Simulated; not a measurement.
# CsI (Pm-3m): settings compared

Aim: see how the results for CsI move with the level of theory and the settings. Levels: PBE+D4, revPBE, BLYP, PBE. Tasks: relaxation of cell and atoms, single point.

Program: an electronic-structure code. These are calculated values, not measurements. Logs are shortened: lines on timing, memory, paths and dates and some standing lists are left out, and cuts for length are marked.

### 1 Starting point

Symmetry: Pm-3m, No. 221, cubic system. Conventional cell: a = 4.567 Å, b = 4.567 Å, c = 4.567 Å, α = 90.00°, β = 90.00°, γ = 90.00°. Cs (site symmetry m-3m) has 8 I at 3.95 Å as nearest neighbours. I (site symmetry m-3m) has 8 Cs at 3.95 Å as nearest neighbours.

### 2 Relaxation of cell and atoms, PBE+D4

Input file input.yaml:

```yaml
crystal:
  lattice:
    - [4.5667, 0.0, 0.0]
    - [0.0, 4.5667, 0.0]
    - [0.0, 0.0, 4.5667]
  atoms:
    - { symbol: Cs, position: [0.0, 0.0, 0.0] }
    - { symbol: I, position: [0.5, 0.5, 0.5] }
hamiltonian:
  xc: pbe
  pseudopotentials: { kind: paw }
  dispersion: d4
kpoints:
  mp_grid: { grid: [6, 6, 6] }
scf:
  occupations: { method: fermi_dirac, width: 0.05 }
output:
  forces: true
  stress: true
relax:
  f_tol: 0.01
  max_steps: 40
  cell: { stress_tol: 0.05 }
```

Potentials or basis: built-in PAW.

Command:

```sh
> dft run input.yaml --threads 2 --pin off --max-ram 5632MiB --backend cpu --events-out ev --progress --plain --runs-dir out
```

Standard output:

```text
Warning: RAYON_NUM_THREADS=2 ignored (pool sized by the plan → 2); use --threads N
Engine: dft, x86_64-unknown-linux-gnu
Pseudopotentials: kind: paw
Pseudopotential: Cs, paw, valence charge 9, recommended cutoff 420 eV (normal), Cs.paw
Pseudopotential: I, paw, valence charge 17, recommended cutoff 420 eV (normal), I.paw
Functional definition: PBE
  parameter kappa = 0.804
  parameter beta = 0.06672455060314922
  exchange = pbe_x(kappa = kappa, mu = beta*pi^2/3)
  correlation = pbe_c(beta = beta)
Crystal: 2 atoms, lattice volume = 95.237 Å³
Basis set: ecut = 420 eV, 1863 PW (Γ), exchange–correlation on 64×64×64 points (8 copies of the dense FFT grid, shifted against one another)
Bands: 17, of which v1, the nominal top of the filled ones, is band 13 counted from 1 (12 counted from 0)
Symmetry: 48 space group operations
Space group: Pm-3m (ITA 221), of the structure as read, at distance tolerance 4.6e-5 Å
k-points: 20 of 216
Non-local potential: Cs, projectors of the file, l = 0: 3, l = 1: 2, l = 2: 2, l = 3: 2
Non-local potential: I, projectors of the file, l = 0: 2, l = 1: 2, l = 2: 2, l = 3: 2
PAW form: soft (Blöchl's): semilocal exchange-correlation on the pseudo side does not see the compensation charge
PAW one-centre angular grid: Cs, 194 points (default); XC on 64 Gauss nodes
PAW one-centre angular grid: I, 590 points (default); XC on 64 Gauss nodes
Initial density: superposition of atomic densities (neutral atoms: chi_scale 0, normalization atom), corrected by the library's trained network
Initial wavefunctions: pseudopotential atomic-orbital guess
Functional: x = pbe(κ = 0.804, μ = 0.2195149727645171), c = pbe(β = 0.06672455060314922)
SCF iter   1: F=—  HF=-13187.132765 eV  |F-HF|=—  |Δ(HF+E_count)|=         —  Δρ=3.74e-4  dr2=1.07e-4  ethr=1.77e-3  ⟨swp⟩=8.7  Hψ=1988  notcnv=0
preconditioner: auto → Resta (q_TF=auto, 2.197 Å⁻¹)  ε∞=2.7  [insulator: Δε(μ)=3.900 eV  Ē_g=10.861 eV  σ=0.050 eV  W_gap=1.00  n_scr=18 (ndim 8)  ℏωp=14.2 eV  f_vac=0.025  D(μ)=0.00/eV (n_scr^D=0)  ε∞_Penn≈2.7]
SCF iter   2: F=—  HF=-13187.133288 eV  |F-HF|=—  |Δ(HF+E_count)|=   5.23e-4  Δρ=2.33e-4  dr2=4.20e-5  ethr=4.13e-7  ⟨swp⟩=3.2  Hψ=917  notcnv=0
SCF iter   3: F=—  HF=-13187.133545 eV  |F-HF|=—  |Δ(HF+E_count)|=   2.57e-4  Δρ=6.46e-5  dr2=4.82e-6  ethr=1.62e-7  ⟨swp⟩=3.0  Hψ=600  notcnv=0
SCF iter   4: F=—  HF=-13187.133547 eV  |F-HF|=—  |Δ(HF+E_count)|=   1.34e-6  Δρ=2.93e-5  dr2=4.98e-7  ethr=1.86e-8  ⟨swp⟩=2.0  Hψ=600  notcnv=0
iter 5 did not close the SCF: its close was put off for the readings that it lacked (scf_convergence_deferred on its scf_iter line)
SCF iter   5: F=-13187.133547 eV  HF=-13187.133547 eV  |F-HF|=6.48e-8  |Δ(HF+E_count)|=   5.27e-7  Δρ=7.97e-6  dr2=5.85e-8  ethr=1.92e-9  ⟨swp⟩=2.0  Hψ=600  notcnv=0
SCF iter   6: F=-13187.133547 eV  HF=-13187.133547 eV  |F-HF|=2.97e-9  |Δ(HF+E_count)|=   2.75e-8  Δρ=1.97e-6  dr2=3.51e-9  ethr=2.25e-10  ⟨swp⟩=2.9  Hψ=1194  notcnv=0
SCF 1 converged in 6 iterations: F = -13187.133547 eV  dr2 = 3.51e-9
relax step   1: F+E_penalty+E_count = -13187.13354713 eV  Δ(F+E_penalty+E_count) = +0.000e0 eV  max|allowed force component| = 6.797e-29 eV/Å  Δτ_max = 0.0000 Å  P = +0.072 GPa  Ω = 95.237 Å³  (6 SCF iters, dr2 threshold 1.00e-7 eV, accepted)
Crystal: 2 atoms, lattice volume = 95.431 Å³
Initial density: handed on by an earlier stage of this run
Initial wavefunctions: those handed on with the density
iter 1 solved again at ethr=3.75e-8 eV; its pass at ethr=3.10e-3 eV (dr2=9.76e-6 eV) is discarded
SCF iter   1: F=—  HF=-13187.133609 eV  |F-HF|=—  |Δ(HF+E_count)|=         —  Δρ=5.52e-5  dr2=8.70e-6  ethr=3.75e-8  ⟨swp⟩=2.7  Hψ=2282  notcnv=0
preconditioner: auto → Resta (q_TF=auto, 2.197 Å⁻¹)  ε∞=2.7  [insulator: Δε(μ)=3.886 eV  Ē_g=10.854 eV  σ=0.050 eV  W_gap=1.00  n_scr=18 (ndim 8)  ℏωp=14.2 eV  f_vac=0.022  D(μ)=0.00/eV (n_scr^D=0)  ε∞_Penn≈2.7]
SCF iter   2: F=—  HF=-13187.133612 eV  |F-HF|=—  |Δ(HF+E_count)|=   2.93e-6  Δρ=2.23e-5  dr2=1.47e-6  ethr=3.35e-8  ⟨swp⟩=2.0  Hψ=395  notcnv=0
SCF iter   3: F=—  HF=-13187.133611 eV  |F-HF|=—  |Δ(HF+E_count)|=   5.32e-7  Δρ=7.27e-6  dr2=6.80e-8  ethr=5.66e-9  ⟨swp⟩=2.4  Hψ=476  notcnv=0
SCF iter   4: F=-13187.133611 eV  HF=-13187.133611 eV  |F-HF|=4.55e-11  |Δ(HF+E_count)|=   5.59e-9  Δρ=2.01e-6  dr2=5.71e-9  ethr=4.96e-11  ⟨swp⟩=4.9  Hψ=1198  notcnv=0
SCF 2 converged in 4 iterations: F = -13187.133611 eV  dr2 = 5.71e-9
relax step   2: F+E_penalty+E_count = -13187.13361115 eV  Δ(F+E_penalty+E_count) = -6.402e-5 eV  max|allowed force component| = 2.104e-30 eV/Å  Δτ_max = 0.0000 Å  P = +0.047 GPa  Ω = 95.431 Å³  energy of the carried Pulay correction = -7.985e-6 eV  (4 SCF iters, dr2 threshold 1.29e-8 eV, accepted)
Initial wavefunctions: pseudopotential atomic-orbital guess (no wavefunctions were taken with the density)
iter 1 solved again at ethr=9.31e-7 eV; its pass at ethr=3.10e-3 eV (dr2=2.42e-4 eV) is discarded
SCF iter   1: F=—  HF=-13187.131598 eV  |F-HF|=—  |Δ(HF+E_count)|=         —  Δρ=2.13e-4  dr2=1.03e-6  ethr=9.31e-7  ⟨swp⟩=3.4  Hψ=2921  notcnv=0
preconditioner: auto → Resta (q_TF=auto, 2.197 Å⁻¹)  ε∞=2.7  [insulator: Δε(μ)=3.885 eV  Ē_g=10.854 eV  σ=0.050 eV  W_gap=1.00  n_scr=18 (ndim 8)  ℏωp=14.2 eV  f_vac=0.022  D(μ)=0.00/eV (n_scr^D=0)  ε∞_Penn≈2.7]
SCF iter   2: F=—  HF=-13187.133115 eV  |F-HF|=—  |Δ(HF+E_count)|=   1.52e-3  Δρ=1.07e-4  dr2=2.37e-7  ethr=3.97e-9  ⟨swp⟩=2.1  Hψ=504  notcnv=0
SCF iter   3: F=—  HF=-13187.133614 eV  |F-HF|=—  |Δ(HF+E_count)|=   4.99e-4  Δρ=1.34e-5  dr2=6.81e-9  ethr=9.13e-10  ⟨swp⟩=2.0  Hψ=496  notcnv=0
SCF iter   4: F=—  HF=-13187.133622 eV  |F-HF|=—  |Δ(HF+E_count)|=   7.84e-6  Δρ=9.31e-7  dr2=7.17e-10  ethr=2.62e-11  ⟨swp⟩=2.0  Hψ=600  notcnv=0
SCF iter   5: F=—  HF=-13187.133622 eV  |F-HF|=—  |Δ(HF+E_count)|=   1.69e-8  Δρ=2.73e-7  dr2=1.14e-10  ethr=2.76e-12  ⟨swp⟩=2.0  Hψ=480  notcnv=0
SCF iter   6: F=-13187.133622 eV  HF=-13187.133622 eV  |F-HF|=3.64e-12  |Δ(HF+E_count)|=  3.58e-10  Δρ=3.19e-8  dr2=1.45e-12  ethr=1.00e-12  ⟨swp⟩=6.2  Hψ=1519  notcnv=0
SCF 3 converged in 6 iterations: F = -13187.133622 eV  dr2 = 1.45e-12
relax step   3: F+E_penalty+E_count = -13187.13362200 eV  Δ(F+E_penalty+E_count) = -1.085e-5 eV  max|allowed force component| = 4.207e-30 eV/Å  Δτ_max = 0.0000 Å  P = +0.047 GPa  Ω = 95.431 Å³  stress off target by 4.73e-2 GPa  SCF on the basis re-selected at this cell (its energy is not comparable with the rows above)  (6 SCF iters)
basis re-selected at this cell: Δ(F+E_penalty+E_count) = -1.085e-5 eV, ΔP = -0.000 GPa vs the last step (what re-selecting the basis moved, of the pressure what is left beyond the Pulay correction that the steps carried, after the strain that the cell walked since its last selection, with what the two solves' SCF thresholds leave and, on support functions, any second-order correction that the steps lacked; it is no measure of the basis error at this ecutwfc). This SCF's stress stands 4.73e-2 GPa from its target on what of the cell is left free (relax.cell.stress_tol is 5.00e-2 GPa) and its largest allowed force component is 4.21e-30 eV/Å (relax.f_tol is 1.00e-2 eV/Å): within both
SCF converged after 6 iterations
Free energy (F): -13187.133622 eV
Harris-Foulkes:  -13187.133622 eV  (|F-HF|=3.64e-12)
Internal energy: -13187.133622 eV  (E = F + TS)
E sigma→0 (E₀):  -13187.133622 eV
Fermi energy:    5.967096 eV
--- Per-component energies (eV) ---
  E_band       = -434.748967
  E_kinetic    = 331.729357
  E_local      = -2450.233414  (includes V_loc(G=0)·N_el)
  E_nonlocal   = -60.044692
  E_hartree    = 1219.204054
  E_xc         = -303.029008
  E_vxc        = -255.918537  (∫ρ·V_xc dr)
  E_paw        = -9883.757090  (= ΣΔE_a)
  E_vpaw       = -438.689819  (= ΣTr[D̂ρ^β])
  E_aug_tail   = -0.000006  (compensation charges beyond the density's cutoff)
  E_ewald      = -2040.609223
  E_disp       = -0.393600  (pairwise vdW)
  E_smearing   = -0.000000  (= −TS)
  E_closure    = 0.000000  (closes the sum)
  Σ components = -13187.133622   (vs F -13187.133622, Δ=0.00e0)
--- Forces (eV/Å), atoms counted from 1 ---
  atom   1  Cs     0.00000000    -0.00000000    -0.00000000
  atom   2  I     -0.00000000    -0.00000000     0.00000000
  max |Σ_I F_I| component: 8.41e-30 eV/Å
--- Stress (GPa, compression-positive) ---
        0.047265      -0.000000       0.000000
       -0.000000       0.047265       0.000000
        0.000000       0.000000       0.047265
  P = ⅓ Tr σ = 0.0473 GPa (0.473 kbar)
--- Relaxed structure (2 steps of the walk, 2 accepted, 1 SCFs on fresh bases) ---
  F+E_penalty+E_count = -13187.13362200 eV   max|allowed force component| = 4.207e-30 eV/Å   (the final SCF, on the basis selected at the relaxed cell)
  cell:  # Å, volume = 95.4309 Å³
    - [4.5697902963918295, 1.6550960459577808e-35, 0.0]
    - [1.6550960459577808e-35, 4.5697902963918295, -4.012354050806741e-36]
    - [0.0, -4.012354050806741e-36, 4.5697902963918295]
  atoms:
    - { symbol: Cs, position: [1.4277433009746546e-36, 1.0982640776728113e-37, 0.0] }
    - { symbol: I, position: [0.5, 0.5, 0.5] }
```

Wall time 8.2 s (2 threads of Intel Xeon at 2.50GHz (Skylake/Cascade Lake), shared host); peak memory 0.4 GiB.

What came out:

```yaml
Free_energy: -13187.1336 eV
Relaxed_volume: 47.72 Å³/atom
Relaxed_cell: a = 4.570 Å, b = 4.570 Å, c = 4.570 Å, α = 90.00°, β = 90.00°, γ = 90.00°
Space_group_after_relaxing_to_0.05_Å: Pm-3m (No. 221)
Energy_gained_by_relaxing: 0.0 meV/atom
Ionic_steps: 3
Pressure_after_relaxing: 0.0 GPa
Band_gap_on_the_k_mesh: 3.88 eV
```

Final structure:
```
Cs I
1.0
     4.56979    0.00000    0.00000
     0.00000    4.56979    0.00000
     0.00000    0.00000    4.56979
Cs I
1 1
Direct
  0.00000 0.00000 0.00000
  0.50000 0.50000 0.50000
```

Caveat: the plane-wave basis is chosen anew once the cell has moved, so the energies of steps on either side of that aren't comparable; spin-orbit coupling is left out, which moves the levels of the heavy elements. A k mesh can miss the band edges.

### 3 Relaxation of cell and atoms, revPBE

input.yaml, as its differences from that of step 2:

```diff
@@ -9,5 +9,4 @@
 hamiltonian:
-  xc: pbe
+  xc: revpbe
   pseudopotentials: { kind: paw }
-  dispersion: d4
 kpoints:
@@ -19,2 +18,6 @@
   stress: true
+  write_density: true
+  write_potential: true
+  elf: true
+  volumetric_format: npy
 relax:
```

Potentials or basis: built-in PAW.

Command:

```sh
> dft run input.yaml --threads 2 --pin off --max-ram 5632MiB --backend cpu --events-out ev --progress --plain --runs-dir out
```

Wall time 12 s (2 threads of Intel Xeon at 2.50GHz (Skylake/Cascade Lake), shared host); peak memory 0.44 GiB.

It converged, with:

* Free energy: -13200.1313 eV
* Relaxed volume: 55.89 Å³/atom
* Relaxed cell: a = 4.817 Å, b = 4.817 Å, c = 4.817 Å, α = 90.00°, β = 90.00°, γ = 90.00°
* Space group after relaxing (to 0.05 Å): Pm-3m (No. 221)
* Energy gained by relaxing: 39.8 meV/atom
* Ionic steps: 5
* Pressure after relaxing: 0.0 GPa
* Band gap on the k mesh: 3.67 eV, indirect (least direct gap 3.77 eV)

Step by step:
```csv
step,energy change (eV),largest force (eV/Å),volume (Å³)
1,0.0000,0.0000,95.24
2,-0.0417,0.0000,100.01
3,-0.0770,0.0000,109.16
4,-0.0790,0.0000,111.78
5,-0.0796,0.0000,111.78
```

Final structure:
```cif
data_structure
_symmetry_space_group_name_H-M 'P 1'
_symmetry_Int_Tables_number 1
_cell_length_a 4.8172
_cell_length_b 4.8172
_cell_length_c 4.8172
_cell_angle_alpha 90.000
_cell_angle_beta 90.000
_cell_angle_gamma 90.000
_cell_volume 111.78
loop_
_atom_site_label
_atom_site_type_symbol
_atom_site_fract_x
_atom_site_fract_y
_atom_site_fract_z
_atom_site_occupancy
Cs1 Cs 0.00000 0.00000 0.00000 1
I1 I 0.50000 0.50000 0.50000 1
```

Levels at points of the mesh, in eV from the valence-band top:
| k point | band 10 | band 11 | band 12 | band 13 | band 14 | band 15 | band 16 | band 17 |
| --- | --- | --- | --- | --- | --- | --- | --- | --- |
| (0.00, 0.00, 0.00) | -7.39 | -0.09 | -0.09 | -0.09 | 3.67 | 4.54 | 4.54 | 7.46 |
| (0.00, 0.00, -0.50) | -7.36 | -1.16 | -0.16 | -0.16 | 5.38 | 6.07 | 6.22 | 6.95 |
| (0.00, -0.50, -0.50) | -7.34 | -0.71 | -0.71 | 0.00 | 4.44 | 4.99 | 6.13 | 6.13 |
| (-0.50, -0.50, -0.50) | -7.54 | -0.93 | -0.93 | -0.93 | 6.89 | 6.89 | 6.89 | 7.26 |

Caveat: the volume moved by over 15 %; the plane-wave basis is chosen anew once the cell has moved, so the energies of steps on either side of that aren't comparable; spin-orbit coupling is left out, which moves the levels of the heavy elements; the volume moved by +17 % from the deposited cell, more than functionals usually miss; the PAW data sets come from PBE, with cores solved anew for the run's functional, which leaves a small shift of forces and pressure. revPBE gives volumes clearly too large for solids.

### 4 Relaxation of cell and atoms, BLYP

input.yaml, as its differences from that of step 3:

```diff
@@ -9,3 +9,3 @@
 hamiltonian:
-  xc: revpbe
+  xc: blyp
   pseudopotentials: { kind: paw }
@@ -18,6 +18,2 @@
   stress: true
-  write_density: true
-  write_potential: true
-  elf: true
-  volumetric_format: npy
 relax:
```

Command:

```sh
> dft run input.yaml --threads 2 --pin off --max-ram 5632MiB --backend cpu --events-out ev --progress --plain --runs-dir out
```

Wall time 11 s (2 threads of Intel Xeon at 2.50GHz (Skylake/Cascade Lake), shared host); peak memory 0.43 GiB.

Results (log left out):

| Quantity | Value |
| --- | --- |
| Free energy | -13223.3059 eV |
| Relaxed volume | 56.36 Å³/atom |
| Relaxed cell | a = 4.831 Å, b = 4.831 Å, c = 4.831 Å, α = 90.00°, β = 90.00°, γ = 90.00° |
| Space group after relaxing (to 0.05 Å) | Pm-3m (No. 221) |
| Energy gained by relaxing | 43.7 meV/atom |
| Ionic steps | 5 |
| Pressure after relaxing | 0.0 GPa |
| Band gap on the k mesh | 3.44 eV |

Step by step:
| step | energy change (eV) | largest force (eV/Å) | volume (Å³) |
| --- | --- | --- | --- |
| 1 | 0.0000 | 0.0000 | 95.24 |
| 2 | -0.0505 | 0.0000 | 100.59 |
| 3 | -0.0844 | 0.0000 | 109.02 |
| 4 | -0.0863 | 0.0000 | 112.72 |
| 5 | -0.0874 | 0.0000 | 112.72 |

Final structure:
```cif
data_structure
_symmetry_space_group_name_H-M 'P 1'
_symmetry_Int_Tables_number 1
_cell_length_a 4.8306
_cell_length_b 4.8306
_cell_length_c 4.8306
_cell_angle_alpha 90.000
_cell_angle_beta 90.000
_cell_angle_gamma 90.000
_cell_volume 112.72
loop_
_atom_site_label
_atom_site_type_symbol
_atom_site_fract_x
_atom_site_fract_y
_atom_site_fract_z
_atom_site_occupancy
Cs1 Cs 0.00000 0.00000 0.00000 1
I1 I 0.50000 0.50000 0.50000 1
```

Caveat: the volume moved by over 15 %; the plane-wave basis is chosen anew once the cell has moved, so the energies of steps on either side of that aren't comparable; spin-orbit coupling is left out, which moves the levels of the heavy elements; the volume moved by +18 % from the deposited cell, more than functionals usually miss; the PAW data sets come from PBE, with cores solved anew for the run's functional, which leaves a small shift of forces and pressure.

### 5 Single point, PBE

Input file input.yaml:

```yaml
crystal:
  lattice:
    - [4.5667, 0.0, 0.0]
    - [0.0, 4.5667, 0.0]
    - [0.0, 0.0, 4.5667]
  atoms:
    - { symbol: Cs, position: [0.0, 0.0, 0.0] }
    - { symbol: I, position: [0.5, 0.5, 0.5] }
hamiltonian:
  xc: pbe
  pseudopotentials: { kind: paw }
kpoints:
  mp_grid: { grid: [6, 6, 6] }
scf:
  occupations: { method: gaussian, width: 0.012 }
output:
  forces: true
  stress: true
  eigenvalues: true
```

Command:

```sh
> dft run input.yaml --threads 2 --pin off --max-ram 5632MiB --backend cpu --events-out ev --progress --plain --runs-dir out
```

Wall time 2.2 s (2 threads of Intel Xeon at 2.50GHz (Skylake/Cascade Lake), shared host); peak memory 0.39 GiB.

Results (log left out):

```yaml
Free_energy: -13186.7391 eV
Pressure: 0.8 GPa
Band_gap_on_the_k_mesh: 3.89 eV, indirect (least direct gap 3.98 eV)
```

Levels at points of the mesh, in eV from the valence-band top:
```
              k point  band 9  band 10  band 11  band 12  band 13  band 14  band 15  band 16  band 17
   (0.00, 0.00, 0.00)   -7.07    -7.07    -0.09    -0.09    -0.09     3.89     4.20     4.20     7.79
  (0.00, 0.00, -0.50)   -7.01    -7.01    -1.55    -0.24    -0.24     5.21     6.50     6.74     6.74
 (0.00, -0.50, -0.50)   -7.44    -6.97    -0.85    -0.85     0.00     4.26     4.94     6.12     6.12
(-0.50, -0.50, -0.50)   -7.32    -7.32    -1.30    -1.30    -1.30     7.19     7.19     7.19     7.87
```

Caveat: spin-orbit coupling is left out, which moves the levels of the heavy elements. A k mesh can miss the band edges.

### 6 Single point, PBE

input.yaml, as its differences from that of step 5:

```diff
@@ -14,3 +14,3 @@
 scf:
-  occupations: { method: gaussian, width: 0.012 }
+  occupations: { method: gaussian, width: 0.013 }
 output:
@@ -19 +19,5 @@
   eigenvalues: true
+  write_density: true
+  write_potential: true
+  elf: true
+  volumetric_format: npy
```

Potentials or basis: built-in PAW.

Command:

```sh
> dft run input.yaml --threads 2 --pin off --max-ram 5632MiB --backend cpu --events-out ev --progress --plain --runs-dir out
```

Run time: 2.9 s. Hardware: 2 threads of Intel Xeon at 2.50GHz (Skylake/Cascade Lake), shared host; peak memory 0.39 GiB.

It converged, with:

| Quantity | Value |
| --- | --- |
| Free energy | -13186.7391 eV |
| Pressure | 0.8 GPa |
| Band gap on the k mesh | 3.89 eV, indirect (least direct gap 3.98 eV) |

Levels at points of the mesh, in eV from the valence-band top:
| k point | band 9 | band 10 | band 11 | band 12 | band 13 | band 14 | band 15 | band 16 | band 17 |
| --- | --- | --- | --- | --- | --- | --- | --- | --- | --- |
| (0.00, 0.00, 0.00) | -7.07 | -7.07 | -0.09 | -0.09 | -0.09 | 3.89 | 4.20 | 4.20 | 7.79 |
| (0.00, 0.00, -0.50) | -7.01 | -7.01 | -1.55 | -0.24 | -0.24 | 5.21 | 6.50 | 6.74 | 6.74 |
| (0.00, -0.50, -0.50) | -7.44 | -6.97 | -0.85 | -0.85 | 0.00 | 4.26 | 4.94 | 6.12 | 6.12 |
| (-0.50, -0.50, -0.50) | -7.32 | -7.32 | -1.30 | -1.30 | -1.30 | 7.19 | 7.19 | 7.19 | 7.87 |

Caveat: spin-orbit coupling is left out, which moves the levels of the heavy elements.

### 7 Summary

```csv
task,level,cell,smearing,gap on the mesh (eV),pressure (GPa),relaxed volume (Å³/atom)
relaxation of cell and atoms,PBE+D4,relaxed,fermi-dirac 0.05 eV,3.88,0.0,47.72
relaxation of cell and atoms,revPBE,relaxed,fermi-dirac 0.05 eV,3.67,0.0,55.89
relaxation of cell and atoms,BLYP,relaxed,fermi-dirac 0.05 eV,3.44,0.0,56.36
single point,PBE,as given,gaussian 0.012 eV,3.89,0.8,-
single point,PBE,as given,gaussian 0.013 eV,3.89,0.8,-
```

Alike in all rows: potentials or basis built-in PAW; no spin polarisation; k mesh 6 × 6 × 6; cutoff (eV) 420.

Caveats: spin-orbit coupling is left out, which moves the levels of the heavy elements; the plane-wave basis is chosen anew once the cell has moved, so the energies of steps on either side of that aren't comparable (some runs); the volume moved by over 15 % (some runs); the PAW data sets come from PBE, with cores solved anew for the run's functional, which leaves a small shift of forces and pressure (some runs); the volume moved by +17 % from the deposited cell, more than functionals usually miss (some runs); the volume moved by +18 % from the deposited cell, more than functionals usually miss (some runs).

Total energies depend on the potentials used, so only differences within one code and one set of settings carry meaning.
